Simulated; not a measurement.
Runs of the program on BeNi. Symmetry: Pm-3m, No. 221, cubic system. The conventional cell has a = 2.587 Å, b = 2.587 Å, c = 2.587 Å, α = 90.00°, β = 90.00°, γ = 90.00°. Around Ni (site symmetry m-3m) lie 8 Be at 2.24 Å. Be (site symmetry m-3m) has 8 Ni at 2.24 Å as nearest neighbours. The cell comes from a database or a generator and needn't be the stable form of this composition.

| level | pressure (GPa) | moment (μB) | relaxed volume (Å³/atom) |
| --- | --- | --- | --- |
| revPBE | 0.0 | 0.00 | 9.08 |
| PBEsol | 0.0 | 0.00 | (b) |
| BLYP | 0.0 | 0.00 | 9.17 |
| LDA | 0.0 | 0.00 | (a) |
| RPBE | 0.0 | 0.00 | 9.14 |

Alike in all rows: task relaxation of cell and atoms; potentials or basis all-electron LAPW, scalar-relativistic; spin collinear, ferromagnetic start; cell relaxed; k mesh 7 × 7 × 7; smearing fermi-dirac 0.05 eV; basis error allowed 0.001 eV/atom.

**Question.** Estimate the missing entries.

**Answer.** (a) 8.34; (b) 8.62.

Caveats: the k mesh is thin for a metal, which can move the energy by tens of meV per atom; the starting moments weren't kept.

Runs at the PBE level aren't shown here.

Wall times with 2 atoms in the input: PBEsol cell relaxation, 11 s; LDA cell relaxation, 12 s; BLYP cell relaxation, 15 s; revPBE cell relaxation, 15 s; RPBE cell relaxation, 15 s. They ran on 2 threads of Arm Neoverse V2. Each time covers all that its run computed. The hosts were shared, so the times are rough. The program was a development build.
